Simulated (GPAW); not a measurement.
# Sn2Ir (Fm-3m) in GPAW: a series of runs

The runs below take Sn2Ir through band structure, with PBEsol.

All numbers are computed with GPAW 26.7.0; they aren't measurements. Logs are shortened: lines on timing, memory, paths and dates and some standing lists are left out, and cuts for length are marked. The log counts tension as positive stress, the text compression.

## (1) Starting point

The structure is cubic, space group Fm-3m (No. 225). The conventional cell has a = 6.338 Å, b = 6.338 Å, c = 6.338 Å, α = 90.00°, β = 90.00°, γ = 90.00°. Ir (site symmetry m-3m) is surrounded by 8 Sn at 2.74 Å. Around Sn (site symmetry -43m) lie 4 Ir at 2.74 Å.

## (2) Band structure, PBEsol

File run.py:

```python
from ase import Atoms
from ase.dft.bandgap import bandgap
from ase.io import write
from ase.units import GPa
from gpaw import GPAW, PW, setup_paths

setup_paths.insert(0, '.')

atoms = Atoms(['Ir', 'Sn', 'Sn'],
              cell=[[0.0, 3.169, 3.169],
                    [3.169, 0.0, 3.169],
                    [3.169, 3.169, 0.0]],
              scaled_positions=[[0.0, 0.0, 0.0],
                                [0.75, 0.75, 0.75],
                                [0.25, 0.25, 0.25]],
              pbc=True)

calc = GPAW(mode=PW(600),
            xc='PBEsol',
            kpts={'size': (7, 7, 7), 'gamma': True},
            occupations={'name': 'fermi-dirac', 'width': 0.05},
            nbands=36,
            convergence={'density': 1e-05, 'energy': 1e-05},
            maxiter=150,
            txt='gpaw.txt')
atoms.calc = calc
energy = atoms.get_potential_energy()
forces = atoms.get_forces()
stress = atoms.get_stress()
calc.write('gs.gpw')
write('result.traj', atoms)
print(f'Energy: {energy:.6f} eV')
print('Forces (eV/A):')
print(forces.round(4))
print('Stress (GPa):', (stress / GPa).round(3))
print('Fermi level:', round(calc.get_fermi_level(), 4), 'eV')
print(f'Gap: {bandgap(calc)[0]:.4f} eV, direct: {bandgap(calc, direct=True)[0]:.4f} eV')

path = atoms.cell.bandpath('GXWKGLUWLK,UX', npoints=60, eps=1e-4)
bs_calc = calc.fixed_density(kpts=path, symmetry='off', nbands=53,
                             convergence={'bands': 'CBM+6.0', 'eigenstates': 1e-6}, txt='bands.txt')
bs = bs_calc.band_structure()
bs.write('bs.json')
print(f'Gap on the path: {bandgap(bs_calc)[0]:.4f} eV')
```

Potentials or basis: PAW data sets generated in the run's folder for this functional, pw.

The run is started by

```console
$ gpaw-setup -f PBEsol Ir Sn
$ OMP_NUM_THREADS=1 python run.py
```

gpaw.txt:

```text
__  _  _
 | _ |_)|_||  |
 |__||  | ||/\| - 26.7.0

Input parameters:
  mode=PW(ecut=600.0),
  convergence={'density': 1e-05, 'energy': 1e-05},
  kpts=MonkhorstPack(size=(7, 7, 7), gamma=True),
  maxiter=150,
  nbands=36,
  occupations=Occupations(name='fermi-dirac', width=0.05),
  xc=XC(name='PBEsol')

Diagonalizing LCAO Hamiltonian
Converting LCAO to pw mode

                      Sn

            Sn

       Ir

Atoms  # Å, Bohr magnetons
|   | symbol |        x |        y |        z |    initial magnetic moments |
|---|--------|----------|----------|----------|-----------------------------|
| 0 |     Ir | 0.000000 | 0.000000 | 0.000000 | ( 0.0000,  0.0000,  0.0000) |
| 1 |     Sn | 4.753500 | 4.753500 | 4.753500 | ( 0.0000,  0.0000,  0.0000) |
| 2 |     Sn | 1.584500 | 1.584500 | 1.584500 | ( 0.0000,  0.0000,  0.0000) |

Unit cell  # Å
| periodic |        x |        y |        z |  lengths |    angles |
|----------|----------|----------|----------|----------|-----------|
|      yes | 0.000000 | 3.169000 | 3.169000 | 4.481643 | 60.000000 |
|      yes | 3.169000 | 0.000000 | 3.169000 | 4.481643 | 60.000000 |
|      yes | 3.169000 | 3.169000 | 0.000000 | 4.481643 | 60.000000 |

Number of symmetries: 48
Symmetry operations  # r_c * U_cc + t_c -> r_c
|    | kind |            matrix            |
|----|------|------------------------------|
|  0 |  σ   |  1, 0, 0,  1, 0,-1,  1,-1, 0 |
|  1 |  C2  |  1, 0, 0,  1,-1, 0,  1, 0,-1 |
|  2 |  E   |  1, 0, 0,  0, 1, 0,  0, 0, 1 |
|  3 |  σ   |  1, 0, 0,  0, 0, 1,  0, 1, 0 |
|  4 |  C4  |  1, 0,-1,  1, 0, 0,  1,-1, 0 |
|  5 |  S6  |  1, 0,-1,  1,-1, 0,  1, 0, 0 |
|  6 |  σ   |  1, 0,-1,  0, 1,-1,  0, 0,-1 |
|  7 |  C3  |  1, 0,-1,  0, 0,-1,  0, 1,-1 |
|  8 |  S6  |  1,-1, 0,  1, 0, 0,  1, 0,-1 |
|  9 |  C4  |  1,-1, 0,  1, 0,-1,  1, 0, 0 |
| 10 |  C3  |  1,-1, 0,  0,-1, 1,  0,-1, 0 |
| 11 |  σ   |  1,-1, 0,  0,-1, 0,  0,-1, 1 |
| 12 |  σ   |  0, 1, 0,  1, 0, 0,  0, 0, 1 |
| 13 |  C4  |  0, 1, 0,  0, 1,-1, -1, 1, 0 |
| 14 |  C3  |  0, 1, 0,  0, 0, 1,  1, 0, 0 |
| 15 |  S6  |  0, 1, 0, -1, 1, 0,  0, 1,-1 |
| 16 |  C2  |  0, 1,-1,  1, 0,-1,  0, 0,-1 |
| 17 |  σ   |  0, 1,-1,  0, 1, 0, -1, 1, 0 |
| 18 |  S4  |  0, 1,-1,  0, 0,-1,  1, 0,-1 |
| 19 |  C4  |  0, 1,-1, -1, 1, 0,  0, 1, 0 |
| 20 |  C3  |  0, 0, 1,  1, 0, 0,  0, 1, 0 |
| 21 |  σ   |  0, 0, 1,  0, 1, 0,  1, 0, 0 |
| 22 |  S6  |  0, 0, 1,  0,-1, 1, -1, 0, 1 |
| 23 |  C4  |  0, 0, 1, -1, 0, 1,  0,-1, 1 |
| 24 |  S4  |  0, 0,-1,  1, 0,-1,  0, 1,-1 |
| 25 |  C3  |  0, 0,-1,  0, 1,-1,  1, 0,-1 |
| 26 |  C2  |  0, 0,-1,  0,-1, 0, -1, 0, 0 |
| 27 |  S6  |  0, 0,-1, -1, 0, 0,  0,-1, 0 |
| 28 |  S4  |  0,-1, 1,  1,-1, 0,  0,-1, 0 |
| 29 |  C4  |  0,-1, 1,  0, 0, 1, -1, 0, 1 |
| 30 |  C2  |  0,-1, 1,  0,-1, 0,  1,-1, 0 |
| 31 |  σ   |  0,-1, 1, -1, 0, 1,  0, 0, 1 |
| 32 |  C3  |  0,-1, 0,  1,-1, 0,  0,-1, 1 |
| 33 |  S6  |  0,-1, 0,  0, 0,-1, -1, 0, 0 |
| 34 |  S4  |  0,-1, 0,  0,-1, 1,  1,-1, 0 |
| 35 |  C2  |  0,-1, 0, -1, 0, 0,  0, 0,-1 |
| 36 |  C2  | -1, 1, 0,  0, 1, 0,  0, 1,-1 |
| 37 |  S6  | -1, 1, 0,  0, 1,-1,  0, 1, 0 |
| 38 |  S4  | -1, 1, 0, -1, 0, 1, -1, 0, 0 |
| 39 |  C3  | -1, 1, 0, -1, 0, 0, -1, 0, 1 |
| 40 |  S6  | -1, 0, 1,  0, 0, 1,  0,-1, 1 |
| 41 |  C2  | -1, 0, 1,  0,-1, 1,  0, 0, 1 |
| 42 |  C3  | -1, 0, 1, -1, 1, 0, -1, 0, 0 |
| 43 |  S4  | -1, 0, 1, -1, 0, 0, -1, 1, 0 |
| 44 |  C2  | -1, 0, 0,  0, 0,-1,  0,-1, 0 |
| 45 |  i   | -1, 0, 0,  0,-1, 0,  0, 0,-1 |
| 46 |  σ   | -1, 0, 0, -1, 1, 0, -1, 0, 1 |
| 47 |  C2  | -1, 0, 0, -1, 0, 1, -1, 1, 0 |

BZ-sampling:
  Number of BZ points: 343
  Number of IBZ points: 20

  Monkhorst-Pack size: [7, 7, 7]
  Monkhorst-Pack shift: [0, 0, 0]

K-points  # in reciprocal-cell coordinates
|     |                                coordinates |     weight |
|-----|--------------------------------------------|------------|
|   0 | (  0.00000000,   0.00000000,   0.00000000) | 0.00291545 |
|   1 | (  0.14285714,   0.14285714,   0.00000000) | 0.01749271 |
|   2 | (  0.14285714,   0.14285714,   0.14285714) | 0.02332362 |
|   3 | (  0.28571429,   0.14285714,   0.14285714) | 0.03498542 |
|   4 | (  0.28571429,   0.28571429,   0.00000000) | 0.01749271 |
|   5 | (  0.28571429,   0.28571429,   0.14285714) | 0.06997085 |
|   6 | (  0.28571429,   0.28571429,   0.28571429) | 0.02332362 |
|   7 | (  0.42857143,  -0.28571429,  -0.28571429) | 0.03498542 |
|   8 | (  0.42857143,   0.28571429,  -0.42857143) | 0.13994169 |
|   9 | (  0.42857143,   0.28571429,  -0.28571429) | 0.06997085 |
| ... |                                            |            |
|  19 | (  0.42857143,   0.42857143,   0.42857143) | 0.02332362 |

Plane wave coefficients: 2141
Cutoff: 600.0 eV

Spin-components: 1 (collinear spins)
Bands:           36
Projectors:      18
Spin-degeneracy: 2
Datatype:        complex128

Parallelization:
  kpt:    1
  domain: 1
  band:   1

Density:
  Valence electrons: 43.0
  Components: 1
  Grid points: [27 27 27]
  Charge: 0.0  # |e|

Potential:
  Grid points: [27 27 27]

species:
  Ir:
    name:    Iridium
    Z:       77.0
    valence: 15
    core:    62
    charge:  0.0  # [|e|]
    compensation charges:
      type: gauss
      rc: 0.40  # [Å]
      lmax: 2
    cutoffs:
      filter: 2.40  # [Å]
      core: 2.36  # [Å]
    projectors
    | kind |    occ | energy [eV] | rcut [Å] |
    |------|--------|-------------|----------|
    |   6s |  2.000 |      -6.350 |    1.296 |
    |   5p |  6.000 |     -54.763 |    1.328 |
    |   6p |  0.000 |      -1.184 |    1.328 |
    |   5d |  7.000 |      -7.197 |    1.286 |
    |    s |        |      20.861 |    1.296 |
    |    d |        |      20.014 |    1.286 |

    Using partial waves for Ir as LCAO basis

  Sn:
    name:    Tin
    Z:       50.0
    valence: 14
    core:    36
    charge:  0.0  # [|e|]
    compensation charges:
      type: gauss
      rc: 0.38  # [Å]
      lmax: 2
    cutoffs:
      filter: 2.23  # [Å]
      core: 2.35  # [Å]
    projectors
    | kind |    occ | energy [eV] | rcut [Å] |
    |------|--------|-------------|----------|
    |   5s |  2.000 |     -10.584 |    1.201 |
    |   5p |  2.000 |      -3.711 |    1.270 |
    |   4d | 10.000 |     -25.798 |    1.185 |
    |    s |        |      16.628 |    1.201 |
    |    p |        |      23.501 |    1.270 |
    |    d |        |       1.413 |    1.185 |

    Using partial waves for Sn as LCAO basis

Reference energy: -820219.688512  # eV

eigensolver:
  PPCG
  Converge bands: occupied
  niter=2

density mixing:
  MSR1-Mixer
  Pratt-step length: 0.05
  Maximum mixing coefficient: 0.75
  Old densities: 10
  SVD Regularization: 0.005
  Good broyden scale: 1.0
  Trust region scale: 1.0
  Backstep threshold: 4.0
  History deletion threshold: 6.0
  Fourier metric: weight=20.0, sigma=0.015

occupation numbers:
  Fermi-Dirac:
    width: 0.0500  # eV

poisson solver:
  ecut: 4800.0  # eV

xc functional:
  name: PBEsol with 2 nearest neighbor stencil

convergence criteria:
- Maximum integral of absolute [dens]ity change: 1e-05 electrons / valence electron
- Maximum [total energy] change in last 3 cyles: 1e-05 eV / valence electron
- Maximum integral of absolute [eigenst]ate change: 4e-08 eV^2 / valence electron
maximum number of iterations: 150

SCF iterations
|iter     | |      energy | eigst |  dens |
|---------|-|-------------|-------|-------|
|iter:   1| |  -20.862278 | +0.36 |       |
|iter:   2| |  -20.699373 | -1.68 | -1.28 |
|iter:   3| |  -20.240203 | -2.09 | -1.34 |
|iter:   4| |  -20.188726 | -2.97 | -1.66 |
|iter:   5| |  -20.188489 | -3.18 | -1.97 |
|iter:   6| |  -20.190139 | -4.22 | -2.55 |
|iter:   7| |  -20.190379 | -4.78 | -3.03 |
|iter:   8| |  -20.190383c| -6.26 | -3.85 |
|iter:   9| |  -20.190384c| -7.69c| -4.59 |
|iter:  10| |  -20.190384c| -7.90c| -5.09c|

Converged in 10 steps
Energy contributions relative to reference atoms: (reference = -820219.688512)

Energy contributions:
  Kinetic:          17.377337
  Coulomb:         -13.819294
  Zero:             -0.349041
  External:          0.000000
  Xc:              -23.395487
  Entropy:          -0.007797
  Spinorbit:         0.000000
  ----------------------------
  Free energy:     -20.194282
  Extrapolated:    -20.190384

dipole moment: (-22.862053, -22.862053, -22.862053)  # |e|*Ang

Fermi level: 9.111
Eigenvalues  # (at kpt = [0.000, 0.000, 0.000])
| band index |      eig [eV] | occ [0-2] |
|------------|---------------|-----------|
|          0 |       -39.413 |     2.000 |
|        ... |               |           |
|         12 |       -11.908 |     2.000 |
|         13 |        -2.428 |     2.000 |
|         14 |         4.727 |     2.000 |
|         15 |         4.727 |     2.000 |
|         16 |         4.727 |     2.000 |
|         17 |         6.933 |     2.000 |
|         18 |         6.982 |     2.000 |
|         19 |         6.982 |     2.000 |
|         20 |        12.732 |     0.000 |
|         21 |        12.732 |     0.000 |
|         22 |        12.732 |     0.000 |
|         23 |        13.055 |     0.000 |
|         24 |        13.055 |     0.000 |
|         25 |        13.055 |     0.000 |
|         26 |        13.688 |     0.000 |
|         27 |        13.688 |     0.000 |
|        ... |               |           |
|         35 |        26.256 |     0.000 |

No gap
No difference between direct/indirect transitions

Forces  # eV/Ang
|        x |        y |        z |
|----------|----------|----------|
|  0.00000 |  0.00000 |  0.00000 |  # Ir   0
| -0.00000 | -0.00000 | -0.00000 |  # Sn   1
| -0.00000 |  0.00000 |  0.00000 |  # Sn   2

Stress tensor  # eV/Ang^3
|         x |         y |         z |
|-----------|-----------|-----------|
|  0.002798 | -0.000000 | -0.000000 |
| -0.000000 |  0.002798 | -0.000000 |
| -0.000000 | -0.000000 |  0.002798 |

# Writing to gs.gpw (mode='')
```

Run time: 2.2 min. Hardware: 1 thread of Arm Neoverse V1, shared host; peak memory 0.36 GiB.

What came out:

```
Free energy             : -20.1943 eV
Pressure                : -0.4 GPa
Band gap along the path : none (metal or under the smearing width)
```

Levels at the corners of the path, in eV from the Fermi level:
```
point  band 19  band 20  band 21  band 22  band 23  band 24  band 25  band 26
    Γ    -2.13    -2.13     3.62     3.62     3.62     3.94     3.94     3.94
    X    -2.47    -2.47    -2.16    -1.97     1.32     3.35     8.20     8.20
    W    -2.49    -2.45    -2.01    -0.81     3.41     3.41     5.51     5.87
    K    -2.69    -2.17    -1.51    -1.18     1.90     4.70     5.64     6.03
    Γ    -2.13    -2.13     3.62     3.62     3.62     3.94     3.94     3.94
    L    -2.05    -2.05    -0.04    -0.04     1.30     2.64     4.18     4.18
    U    -2.69    -2.17    -1.51    -1.18     1.90     4.70     5.64     6.03
    W    -2.49    -2.45    -2.01    -0.81     3.41     3.41     5.51     5.87
    L    -2.05    -2.05    -0.04    -0.04     1.30     2.64     4.18     4.18
    K    -2.69    -2.17    -1.51    -1.18     1.90     4.70     5.64     6.03
    U    -2.69    -2.17    -1.51    -1.18     1.90     4.70     5.64     6.03
    X    -2.47    -2.47    -2.16    -1.97     1.32     3.35     8.20     8.20
```

Caveat: spin-orbit coupling is left out, which moves the levels of the heavy elements.

## (3) Band structure, PBEsol, spin-orbit coupling, no magnetisation

Edit run.py of step 2 so:

```diff
@@ -1 +1,2 @@
+import numpy as np
 from ase import Atoms
@@ -5,2 +6,3 @@
 from gpaw import GPAW, PW, setup_paths
+from gpaw.spinorbit import soc_eigenstates
 
@@ -44 +46,7 @@
 print(f'Gap on the path: {bandgap(bs_calc)[0]:.4f} eV')
+
+soc = soc_eigenstates(bs_calc, theta=54.7, phi=45)
+np.savetxt('soc_bands.dat', soc.eigenvalues(), fmt='%.4f')
+mesh = soc_eigenstates('gs.gpw', theta=54.7, phi=45)
+np.savetxt('soc_mesh.dat', mesh.eigenvalues(), fmt='%.4f')
+print('Fermi level with spin-orbit coupling:', round(mesh.fermi_level, 4), 'eV')
```

Potentials or basis: PAW data sets generated in the run's folder for this functional, pw.

The run is started by

```console
$ gpaw-setup -f PBEsol Ir Sn
$ OMP_NUM_THREADS=1 python run.py
```

gpaw.txt:

```text
__  _  _
 | _ |_)|_||  |
 |__||  | ||/\| - 26.7.0

Input parameters:
  mode=PW(ecut=600.0),
  convergence={'density': 1e-05, 'energy': 1e-05},
  kpts=MonkhorstPack(size=(7, 7, 7), gamma=True),
  maxiter=150,
  nbands=36,
  occupations=Occupations(name='fermi-dirac', width=0.05),
  xc=XC(name='PBEsol')

Diagonalizing LCAO Hamiltonian
Converting LCAO to pw mode

                      Sn

            Sn

       Ir

Atoms  # Å, Bohr magnetons
|   | symbol |        x |        y |        z |    initial magnetic moments |
|---|--------|----------|----------|----------|-----------------------------|
| 0 |     Ir | 0.000000 | 0.000000 | 0.000000 | ( 0.0000,  0.0000,  0.0000) |
| 1 |     Sn | 4.753500 | 4.753500 | 4.753500 | ( 0.0000,  0.0000,  0.0000) |
| 2 |     Sn | 1.584500 | 1.584500 | 1.584500 | ( 0.0000,  0.0000,  0.0000) |

Unit cell  # Å
| periodic |        x |        y |        z |  lengths |    angles |
|----------|----------|----------|----------|----------|-----------|
|      yes | 0.000000 | 3.169000 | 3.169000 | 4.481643 | 60.000000 |
|      yes | 3.169000 | 0.000000 | 3.169000 | 4.481643 | 60.000000 |
|      yes | 3.169000 | 3.169000 | 0.000000 | 4.481643 | 60.000000 |

Number of symmetries: 48
Symmetry operations  # r_c * U_cc + t_c -> r_c
|    | kind |            matrix            |
|----|------|------------------------------|
|  0 |  σ   |  1, 0, 0,  1, 0,-1,  1,-1, 0 |
|  1 |  C2  |  1, 0, 0,  1,-1, 0,  1, 0,-1 |
|  2 |  E   |  1, 0, 0,  0, 1, 0,  0, 0, 1 |
[... 174 lines left out ...]
- Maximum [total energy] change in last 3 cyles: 1e-05 eV / valence electron
- Maximum integral of absolute [eigenst]ate change: 4e-08 eV^2 / valence electron
maximum number of iterations: 150

SCF iterations
|iter     | |      energy | eigst |  dens |
|---------|-|-------------|-------|-------|
|iter:   1| |  -20.862278 | +0.36 |       |
|iter:   2| |  -20.699373 | -1.68 | -1.28 |
|iter:   3| |  -20.240203 | -2.09 | -1.34 |
|iter:   4| |  -20.188726 | -2.97 | -1.66 |
|iter:   5| |  -20.188489 | -3.18 | -1.97 |
|iter:   6| |  -20.190139 | -4.22 | -2.55 |
|iter:   7| |  -20.190379 | -4.78 | -3.03 |
|iter:   8| |  -20.190383c| -6.26 | -3.85 |
|iter:   9| |  -20.190384c| -7.69c| -4.59 |
|iter:  10| |  -20.190384c| -7.90c| -5.09c|

Converged in 10 steps
Energy contributions relative to reference atoms: (reference = -820219.688512)

Energy contributions:
  Kinetic:          17.377337
  Coulomb:         -13.819294
  Zero:             -0.349041
  External:          0.000000
  Xc:              -23.395487
  Entropy:          -0.007797
  Spinorbit:         0.000000
  ----------------------------
  Free energy:     -20.194282
  Extrapolated:    -20.190384

dipole moment: (-22.862053, -22.862053, -22.862053)  # |e|*Ang

Fermi level: 9.111
Eigenvalues  # (at kpt = [0.000, 0.000, 0.000])
| band index |      eig [eV] | occ [0-2] |
|------------|---------------|-----------|
|          0 |       -39.413 |     2.000 |
|        ... |               |           |
|         12 |       -11.908 |     2.000 |
|         13 |        -2.428 |     2.000 |
|         14 |         4.727 |     2.000 |
|         15 |         4.727 |     2.000 |
|         16 |         4.727 |     2.000 |
|         17 |         6.933 |     2.000 |
[... 8 lines left out ...]
|         26 |        13.688 |     0.000 |
|         27 |        13.688 |     0.000 |
|        ... |               |           |
|         35 |        26.256 |     0.000 |

No gap
No difference between direct/indirect transitions

Forces  # eV/Ang
|        x |        y |        z |
|----------|----------|----------|
|  0.00000 |  0.00000 |  0.00000 |  # Ir   0
| -0.00000 | -0.00000 | -0.00000 |  # Sn   1
| -0.00000 |  0.00000 |  0.00000 |  # Sn   2

Stress tensor  # eV/Ang^3
|         x |         y |         z |
|-----------|-----------|-----------|
|  0.002798 | -0.000000 | -0.000000 |
| -0.000000 |  0.002798 | -0.000000 |
| -0.000000 | -0.000000 |  0.002798 |

# Writing to gs.gpw (mode='')
```

Run time: 2.2 min. Hardware: 1 thread of Arm Neoverse V1, shared host; peak memory 0.45 GiB.

Results:

- Free energy: -20.1943 eV
- Pressure: -0.4 GPa
- Band gap along the path: none (metal or under the smearing width)

Levels at the corners of the path, in eV from the Fermi level:
```csv
point,band 42,band 43,band 44,band 45,band 46,band 47
Γ,2.43,3.84,3.84,3.84,3.84,3.93
X,-2.02,-1.88,-1.88,1.30,1.30,3.27
W,-1.89,-0.80,-0.80,3.24,3.24,3.37
K,-1.43,-1.19,-1.19,1.84,1.84,4.60
Γ,2.43,3.84,3.84,3.84,3.84,3.93
L,-0.55,0.31,0.31,1.20,1.20,2.56
U,-1.43,-1.19,-1.19,1.84,1.84,4.60
W,-1.89,-0.80,-0.80,3.24,3.24,3.37
L,-0.55,0.31,0.31,1.20,1.20,2.56
K,-1.43,-1.19,-1.19,1.84,1.84,4.60
U,-1.43,-1.19,-1.19,1.84,1.84,4.60
X,-2.02,-1.88,-1.88,1.30,1.30,3.27
```

Caveat: spin-orbit coupling was added after a scalar SCF, so levels and gaps hold it while energy, forces, pressure and moments don't; this program's spin-orbit splittings come out too wide for heavy elements.
